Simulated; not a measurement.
## Sensitivity of the gradients in Ca2GeO4 to the input

This input was run with an electronic-structure code:

```yaml
crystal:
  lattice:
    - [11.3919, 0.0, 0.0]
    - [0.0, 6.78, 0.0]
    - [0.0, 0.0, 5.2424]
  atoms:
    - { symbol: Ca, position: [0.5, 0.0, 0.5] }
    - { symbol: Ca, position: [0.0, 0.0, 0.0] }
    - { symbol: Ca, position: [0.0, 0.5, 0.0] }
    - { symbol: Ca, position: [0.5, 0.5, 0.5] }
    - { symbol: Ca, position: [0.220219597, 0.25, 0.5082593076] }
    - { symbol: Ca, position: [0.279780403, 0.75, 0.0082593076] }
    - { symbol: Ca, position: [0.720219597, 0.25, 0.9917406924] }
    - { symbol: Ca, position: [0.779780403, 0.75, 0.4917406924] }
    - { symbol: Ge, position: [0.4036151697, 0.25, 0.0697789657] }
    - { symbol: Ge, position: [0.0963848303, 0.75, 0.5697789657] }
    - { symbol: Ge, position: [0.9036151697, 0.25, 0.4302210343] }
    - { symbol: Ge, position: [0.5963848303, 0.75, 0.9302210343] }
    - { symbol: O, position: [0.4069586142, 0.25, 0.7341768212] }
    - { symbol: O, position: [0.0930413858, 0.75, 0.2341768212] }
    - { symbol: O, position: [0.9069586142, 0.25, 0.7658231788] }
    - { symbol: O, position: [0.5930413858, 0.75, 0.2658231788] }
    - { symbol: O, position: [0.5473120724, 0.25, 0.2141800082] }
    - { symbol: O, position: [0.9526879276, 0.75, 0.7141800082] }
    - { symbol: O, position: [0.0473120724, 0.25, 0.2858199918] }
    - { symbol: O, position: [0.4526879276, 0.75, 0.7858199918] }
    - { symbol: O, position: [0.3355126963, 0.0420092016, 0.2186612313] }
    - { symbol: O, position: [0.1644873037, 0.9579907984, 0.7186612313] }
    - { symbol: O, position: [0.8355126963, 0.4579907984, 0.2813387687] }
    - { symbol: O, position: [0.6644873037, 0.5420092016, 0.7813387687] }
    - { symbol: O, position: [0.6644873037, 0.9579907984, 0.7813387687] }
    - { symbol: O, position: [0.8355126963, 0.0420092016, 0.2813387687] }
    - { symbol: O, position: [0.1644873037, 0.5420092016, 0.7186612313] }
    - { symbol: O, position: [0.3355126963, 0.4579907984, 0.2186612313] }
kpoints:
  mp_grid: { grid: [2, 3, 4] }
scf:
  occupations: { method: fermi_dirac, width: 0.02 }
hamiltonian:
  xc: pbe
  pseudopotentials: { kind: paw }
output:
  forces: true
  stress: true
  populations: true
  efg:
    quadrupole_moments_barn: { Ca: -0.0408, Ge: -0.196, O: -0.02558 }
    contact_densities: true
total_charge: -1
```

It converged. Of its output the block on the nuclei alone is shown, without the SCF iterations, energies, forces and stress (one atom of each set):

```
--- PAW observables at the nuclei: V_zz in 10²¹ V/m², potentials from the cell's mean, atoms counted from 1 ---
  atom   1  Ca V_zz =    +3.212447   η = 0.8698   by run symmetry: allowed   C_q = -3.1692 MHz
            electrostatic potential = -2215.426398 V   contact ρ = 41254.401820 e/Å³
  atom   5  Ca V_zz =    +2.485003   η = 0.0116   by run symmetry: allowed   C_q = -2.4516 MHz
            electrostatic potential = -2215.335143 V   contact ρ = 41253.938371 e/Å³
  atom   9  Ge V_zz =    -3.978838   η = 0.6826   by run symmetry: allowed   C_q = +18.8567 MHz
            electrostatic potential = -4320.028802 V   contact ρ = 210221.449525 e/Å³
  atom  13  O  V_zz =    +8.732946   η = 0.1261   by run symmetry: allowed   C_q = -5.4015 MHz
            electrostatic potential = -622.294240 V   contact ρ = 2157.455477 e/Å³
  atom  17  O  V_zz =    +8.317238   η = 0.0630   by run symmetry: allowed   C_q = -5.1444 MHz
            electrostatic potential = -622.548460 V   contact ρ = 2157.416404 e/Å³
  atom  21  O  V_zz =    +8.437340   η = 0.0484   by run symmetry: allowed   C_q = -5.2187 MHz
            electrostatic potential = -622.626710 V   contact ρ = 2157.811774 e/Å³
```

Q: Can these gradients be trusted, and how do they compare with a run on standard settings?

A: Only as results of these settings. Against the standard input the change is `total_charge`: not typed → -1. A site carries the number of its first atom; V_zz in 10²¹ V/m².

```csv
site,V_zz standard,η standard,V_zz here,η here
Ca1,3.35,0.87,3.21,0.87
Ca5,2.68,0.04,2.49,0.01
Ge,-3.91,0.71,-3.98,0.68
O13,9.57,0.13,8.73,0.13
O17,8.54,0.07,8.32,0.06
O21,8.80,0.04,8.44,0.05
```

The largest change of V_zz is on O13, from 9.57 to 8.73. In per cent, |V_zz| changes by -7 to -4 on Ca, +2 on Ge, -9 to -3 on O (all sites that start above 2). The changed cell holds a charge of -1 on a uniform background, so it isn't the neutral crystal. It has an odd number of electrons and no spin polarisation, so the extra carrier is shared by both spins and spread out, where a real one carries spin and can localise. At these positions, which the reference run relaxed to, the changed run has forces up to 0.5 eV/Å, so its atoms aren't at their own equilibrium. The gap no longer holds the Fermi energy in the changed run, so its gradients also hang on the k-mesh and the smearing.

Run times: of two timed runs behind this (inputs of 28 atoms), the shorter took 20 s of wall time and the longer 49 s, on 4 threads of Arm Neoverse V2. Launch command: `dft run input.yaml --threads 4 --pin off --max-ram 8192MiB --backend cpu --events-out ev --progress --plain --runs-dir out`. The hosts were shared, and the program was a development build.
